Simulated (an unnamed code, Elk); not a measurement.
## Sn: a sweep of one setting

```
Sn
1.0
    -2.91585    2.91585    1.59065
     2.91585   -2.91585    1.59065
     2.91585    2.91585   -1.59065
Sn
2
Direct
  0.00000 0.00000 0.00000
  0.75000 0.25000 0.50000
```

Atoms are numbered in the order listed.

The cell is COD entry 1534488, as deposited and not checked against the literature; nothing was relaxed.

Spin–orbit coupling is left out, though it moves levels of the heavy atoms by tenths of an eV or more.

Sphere radii of the base run: Sn 2.60 bohr.

All numbers below come from Elk 11.2.3 with local patches, DFT, PBE, all-electron APW+lo, Dirac cores, scalar-relativistic bands.

Numerical set-up: a Γ-centred 10×10×10 k mesh, Fermi–Dirac smearing of 0.0816 eV, R·Kmax = 8 on the mean sphere radius, lmax = 10, no spin polarisation; the unnamed code's LAPW agrees with Elk's plain run of this crystal in finding no gap (where the two part, Elk's levels and gaps are left out). One setting is then changed at a time.

```csv
basis extension,free energy less the base's (meV/atom),Vzz Sn1 (10²¹ V/m²),Sn1 1s below the Fermi level (eV),charge in the sphere of Sn1 (e),loops,basis size at Γ
as above (base),0.0,4.27,28991.48,48.120,17,209
nxlo = 1,?,4.27,28991.48,48.120,17,223
conduction local orbitals added,-3.7,4.35,28991.45,48.119,17,337
nxoapwlo = 1 (LAPW in place of APW),38.0,4.30,28991.60,48.117,17,209
nxlo = 2 with conduction local orbitals,-5.9,4.35,28991.45,48.118,17,369
linearisation energies follow the Fermi level,?,4.27,28991.47,48.119,16,209
```

(1) Fill in "free energy less the base's (meV/atom)" for the row "nxlo = 1".

(2) What belongs in the row "linearisation energies follow the Fermi level", column "free energy less the base's (meV/atom)"?

Results:

(1) -2.7.

(2) -1.9.

Wall times with 2 atoms in the input: unnamed code, 79 s, on one thread of Arm Neoverse N1 (where recorded). The unnamed code was a development build.
